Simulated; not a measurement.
All numbers below come from an electronic-structure code, DFT PBE, scalar-relativistic, plane waves, PAW. All cells share a 420 eV cutoff and Γ-centred k meshes spaced at most about 0.3 Å⁻¹ (about 0.25 or finer for metals, 2π included). No spin polarisation in the final relaxations.

These are static total energies at zero pressure. Lower structures may exist.

**Question.** Order these relaxed structures of GaSb by energy, lowest first, with the energy over the lowest of them.
A.

```
Ga Sb
1.0
     4.54690    0.00000    0.00000
     0.00000    4.54690    0.00000
     0.00000    0.00000    4.98999
Ga Sb
2 2
Cartesian
  0.0000 0.0000 2.4950
  2.2735 2.2735 2.4950
  2.2735 0.0000 0.7942
  0.0000 2.2735 4.1958
```

B.

```
Ga Sb
1.0
     0.00000    3.10687    3.10687
     3.10687    0.00000    3.10687
     3.10687    3.10687    0.00000
Ga Sb
1 1
Direct
  0.00000 0.00000 0.00000
  0.75000 0.75000 0.75000
```

C.

```
Ga Sb
1.0
     4.37995    0.00000    0.00000
    -2.18998    3.79315    0.00000
     0.00000    0.00000    7.21530
Ga Sb
2 2
Direct
  0.66667 0.33333 0.50033
  0.33333 0.66667 0.00033
  0.66667 0.33333 0.87457
  0.33333 0.66667 0.37457
```

D.

```
Ga Sb
1.0
    -2.76951    2.76951    1.57579
     2.76951   -2.76951    1.57579
     2.76951    2.76951   -1.57579
Ga Sb
1 1
Direct
  0.25000 0.75000 0.50000
  0.00000 0.00000 0.00000
```

**Answer.** B (0 meV/atom), C (13 meV/atom), A (184 meV/atom), D (195 meV/atom). Forms: B zinc blende type, F-43m; C wurtzite type, P6_3mc; A anti-litharge type, P4/nmm; D I-4m2. Counting Sb atoms around Ga (those within 1.25 times the shortest such distance or 1.15 times the sum of covalent radii): B has Ga 4; C has Ga 4; A has Ga 4; D has Ga 4.

The k mesh leaves some 4 meV/atom of noise in the energy of each metallic cell. Weakly bound directions are ill-defined at this level, which has no dispersion term (P4/nmm), and this can change margins and order among such cells. These runs have no spin–orbit coupling, which can matter for Sb. The F-43m cell at 30.0 Å³/atom was relaxed from a cell as deposited in COD. The P6_3mc cell at 30.0 Å³/atom was relaxed from a Materials Project cell. The I-4m2 cell at 24.2 Å³/atom was relaxed from a Materials Project cell. With atoms moved at random, F-43m came back. Other cells relaxed within their symmetry can be saddle points. Some structure types and database cells were kept out of the candidates from the start, so a known form may be missing.

Time and hardware: 4 of the runs behind this (PBE cell relaxation; inputs of 2 to 4 atoms) needed 2.9 to 12 min of wall time each, on one thread of Intel Xeon at 2.7 GHz. Launch command: `dft run input.yaml --threads 1 --pin off --max-ram 2560MiB --backend cpu --events-out ev --progress --plain --runs-dir out`. The hosts were shared, so the times are rough. The program was a development build.
